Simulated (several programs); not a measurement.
# What each method gives for BaMg2Sb2 (P-3m1)

A 5-atom cell of BaMg2Sb2 started from a crystallographic database, relaxed with r2SCAN in the unnamed code, was computed with several methods. It is trigonal, P-3m1 (No. 164); a = 4.790 Å, c = 8.191 Å in the conventional setting, 32.56 Å³ an atom. Ba is surrounded by 6 Sb at 3.54 Å; Mg is surrounded by 4 Sb at 2.90 Å; Sb is surrounded by 4 Mg at 2.90 Å and 3 Ba at 3.54 Å. The values are computed, spin-unpolarised, and not measurements.

```
CELL_PARAMETERS angstrom
4.79042 0.00000 0.00000
-2.39521 4.14863 0.00000
0.00000 0.00000 8.19131
ATOMIC_POSITIONS crystal
Ba 0.00000 0.00000 0.00000
Mg 0.33333 0.66667 0.62311
Mg 0.66667 0.33333 0.37689
Sb 0.33333 0.66667 0.26924
Sb 0.66667 0.33333 0.73076
```

Gaps and times are for a single point on this cell; volume and bulk modulus come from each method's own relaxation or energy curve at fixed shape, which is too stiff where a cell has free coordinates or axes. Times are rough, from shared hosts (AMD EPYC 7R13 Processor; Arm Neoverse V1; NVIDIA H100 80GB HBM3), and each method has its own mesh and cell size. A double dagger marks a value from a curve with shape and coordinates held. PM7 (MOPAC): levels, charges or heat of formation failed a check of plausibility, so no values are given. PM7 (MOPAC), GFN2-xTB (tblite) treat a cluster of cells at its zone centre, which samples few k points: where these miss a band edge, the gap comes out too large for that reason alone. Gaps from k meshes are read at a limited set of points (mesh, symmetry points, PBE's band edges), so each method's own least gap may be somewhat smaller. xTB and the PM methods were fitted mostly to molecules, and can miss a solid's gap by electronvolts. Minimal bases can be far off for gaps. Times of the plane-wave rungs are withheld (a dash), since they come from other jobs, hosts and meshes; the meshes of hybrids and Hartree-Fock don't converge their gaps to the digits shown. GLLB-SC's gap includes the derivative discontinuity. d marks a direct gap, i an indirect one (no mark: not told apart), a dash a value that wasn't computed or didn't pass its checks.

| method | kind | gap (eV) | own volume (Å³/atom) | bulk modulus (GPa) | atoms computed | processor time |
| --- | --- | --- | --- | --- | --- | --- |
| PBEsol | semilocal | – | 31.59 | – | 5 | – |
| light PBE (260 eV, its own mesh) | light plane-wave | 0.84 i | – | – | 5 | 2.2 s |
| GFN2-xTB (tblite) | tight binding | 3.51 | – | – | cluster | – |
| LDA | semilocal | 0.82 i | 30.57 | – | 5 | – |
| PBE+SOC | semilocal | 0.67 i | – | – | 5 | – |
| PM7 (MOPAC) | semi-empirical | – | – | – | cluster | – |
| PBE | semilocal | 0.88 i | 32.86 | 37‡ | 5 | – |
| r2SCAN | semilocal | 1.20 i | 32.56 | 41‡ | 5 | – |
| PBE/SZV (CP2K) | small basis | 0.09 i | – | – | 5 | – |
| PBE/DZVP (CP2K) | small basis | 1.00 i | – | – | 5 | – |
| HSE06 | hybrid | 1.37 i | – | – | 5 | – |
| Hartree-Fock | exact exchange | 5.97 i | – | – | 5 | – |
| PBE0 | hybrid | 1.98 i | – | – | 5 | – |
| GLLB-SC (GPAW) | model potential | 1.82 | – | – | 5 | – |
| DDH-PBE0 | hybrid | 1.29 i | – | – | 5 | – |

Against HSE06 (1.37 eV) the nearest gap at the points sampled is that of DDH-PBE0 (-0.08 eV) and the farthest that of Hartree-Fock (+4.60 eV). HSE06 is only a yardstick of convenience, and nearness to it can be luck.

Volumes against r2SCAN's: PBEsol -3.0 %, LDA -6.1 %, PBE +0.9 %.

Runs without a result: GFN1-xTB (tblite) (single point), PM6 (MOPAC) (single point).

Only the rows marked +SOC include spin-orbit coupling.
